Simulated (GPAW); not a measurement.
Mo:

```
Mo
1.0
    -1.58381    1.58381    1.58381
     1.58381   -1.58381    1.58381
     1.58381    1.58381   -1.58381
Mo
1
Direct
  0.00000 0.00000 0.00000
```

```yaml
Program: GPAW 26.7.0
Task: relaxation of cell and atoms
Functional: BLYP
Potentials_or_basis: PAW data sets generated in the run's folder for this functional
Cutoff: 600 eV
Basis: pw
k_mesh: 12 × 12 × 12
Occupations: fermi-dirac, width 0.05 eV
Spin: no spin polarisation
```

At the start: pressure 6.9 GPa; volume 15.89 Å³/atom.

Q: Where does the relaxation end?

A: Over 6 steps the energy falls by 9.7 meV/atom and the volume is 16.37 Å³/atom (+3.0 %); space group Im-3m (No. 229, to 0.05 Å).

The path:
| step | energy change (eV) | largest force (eV/Å) | pressure (GPa) | volume (Å³) |
| --- | --- | --- | --- | --- |
| 1 | 0.0000 | 0.0000 | 6.92 | 15.89 |
| 2 | -0.0090 | 0.0000 | 1.73 | 16.22 |
| 3 | -0.0059 | 0.0000 | -4.16 | 16.65 |
| 4 | -0.0071 | 0.0000 | -3.46 | 16.59 |
| 5 | -0.0088 | 0.0000 | -2.15 | 16.49 |
| 6 | -0.0097 | 0.0000 | -0.42 | 16.37 |

Final structure:
```
CELL_PARAMETERS angstrom
-1.59955 1.59955 1.59955
1.59955 -1.59955 1.59955
1.59955 1.59955 -1.59955
ATOMIC_POSITIONS crystal
Mo 0.00000 0.00000 0.00000
```

Caveat: the real-space grid changes only in steps as the cell moves.

The BLYP cell relaxation behind this needed 37 s of wall time on one thread of Intel Xeon Platinum 8488C (Sapphire Rapids). The host was shared with other jobs, which can slow a run.
